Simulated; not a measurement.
BiTeBr (P3m1) from a database of computed structures (r2SCAN+rVV10 geometry), in the program:

```
Bi Te Br
1.0
     4.28426    0.00000    0.00000
    -2.14213    3.71028    0.00000
     0.00000    0.00000    6.60975
Bi Te Br
1 1 1
Direct
  0.00000 0.00000 0.00713
  0.33333 0.66667 0.26945
  0.66667 0.33333 0.72342
```

G0W0@r2SCAN with 778 empty bands, a screening cutoff of 220 eV and a 6×6×4 mesh (PAW, contour deformation) gives 1.921 eV over the mesh points, from an r2SCAN gap of 1.462 eV; it sums over 797 bands with 759 plane waves in the screening and a wave cutoff of 500 eV. The G0W0 figures hold for the stated bands, cutoff and mesh and aren't extrapolated. No spin polarisation and no zero-point or thermal motion.

Question: Estimate the gap with mesh 12×12×4, empty bands 170, screening cutoff 80 eV.

Answer: 1.807 eV (-0.114 eV), from a Kohn-Sham gap of 1.462 eV.

Question: Another run gave a Kohn-Sham gap of 1.468 eV and a G0W0 gap of 1.865 eV, summing over 797 bands with 759 plane waves in the screening and a wave cutoff of 1230 eV. What was changed?

Answer: Potentials of the kind norm-conserving. The wave cutoff gives it away.

Spin-orbit coupling is left out; in compounds of Pb, Bi, Tl or Hg it can lower a gap by up to about 1 eV, split its edges or invert the bands.

Timing: 3 timed runs behind this (inputs of 3 atoms) took 3.8 to 11 min of wall time each, on one NVIDIA H100 GPU, with 2 threads of AMD EPYC 7R13 (Zen 3). The hosts were shared, and the program was a development build.
